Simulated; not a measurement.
Runs of the program on Ge2Mo. Symmetry: I4/mmm, No. 139, tetragonal system. Conventional cell: a = 3.320 Å, b = 3.320 Å, c = 8.186 Å, α = 90.00°, β = 90.00°, γ = 90.00°. Around Mo (site symmetry 4/mmm) lie 10 Ge at 2.70 to 2.77 Å. Ge (site symmetry 4mm) has 5 Ge at 2.65 to 2.76 Å and 5 Mo at 2.70 to 2.77 Å as nearest neighbours. The cell comes from a database or a generator and needn't be the stable form of this composition.

```csv
task,level,potentials or basis,k mesh,cutoff (eV),smearing,basis error allowed,mesh quality,gap on the mesh (eV),pressure (GPa),V0 of scaled cells (Å³/atom),B0 (GPa),largest force (eV/Å)
equation of state,PBEsol,"all-electron LAPW, scalar-relativistic",11 × 11 × 11,-,fermi-dirac 0.05 eV,0.001 eV/atom,not flagged,-,-,14.85,182,-
band structure,PBEsol,"all-electron LAPW, non-relativistic",11 × 11 × 11,238,fermi-dirac 0.05 eV,0.002 eV/atom,not flagged,-,(a),-,-,0.09
band structure,PBEsol,"all-electron LAPW, scalar-relativistic",11 × 11 × 11,239,fermi-dirac 0.05 eV,0.002 eV/atom,not flagged,-,-2.3,-,-,0.06
equation of state,LDA,"all-electron LAPW, scalar-relativistic",11 × 11 × 11,-,fermi-dirac 0.05 eV,0.002 eV/atom,not flagged,-,-,(b),191,-
density of states,PBEsol,all-electron PAW datasets made for the crystal,11 × 11 × 11,280,fermi-dirac 0.05 eV,-,not flagged,none,-2.3,-,-,0.06
band structure,PBEsol,"all-electron LAPW, inner shells corrected to Dirac's equation",11 × 11 × 11,239,fermi-dirac 0.05 eV,0.002 eV/atom,not flagged,-,-2.2,-,-,0.06
phonons,PBEsol,"all-electron LAPW, scalar-relativistic",11 × 11 × 11,258,fermi-dirac 0.05 eV,0.002 eV/atom,not flagged,none,-,-,-,0.06
single point,PBEsol,"all-electron LAPW, scalar-relativistic",7 × 7 × 7,239,fermi-dirac 0.03 eV,0.002 eV/atom,coarse,none,-2.3,-,-,0.03
```

Alike in all rows: no spin polarisation; cell as given.

Task: Fill in the values left out.

Result: (a) -0.8; (b) 14.56.

Caveats: some runs use coarse meshes; the cell was scaled at fixed shape and fractional positions, which overstates the stiffness of a crystal with free parameters, most of all of layers and chains (some runs); relativity is left out, which matters for the heavier elements (some runs); the program warned that the printed levels may be off, so bands, gaps and densities of states are rough (some runs); a metal's response needs a denser mesh (some runs); the k mesh is thin for a metal, which can move the energy by tens of meV per atom (some runs).

A k mesh can miss the band edges, and the runs leave out spin-orbit coupling on Ge, Mo.

A gap of «none» marks a metal or a gap under the smearing width.

Not every run made on this cell is shown here.

Run times: 8 timed runs behind this needed 9.9 s to 7.9 min of wall time each (median 32 s), on 2 threads of various Arm Neoverse and Intel Xeon processors. For example: PBEsol single point (3 atoms), 9.9 s; PBEsol band structure (3 runs, 3 atoms), 32 s each; LDA equation of state (3 atoms), 3.9 min; PBEsol equation of state (3 atoms), 4.3 min; PBEsol phonon run, 7.9 min. Launch command of the longest: `dft run input.yaml --threads 2 --pin off --max-ram 8192MiB --backend cpu --events-out ev --progress --plain --runs-dir out`. This isn't a like-for-like benchmark. The hosts were shared, and the program was a development build.
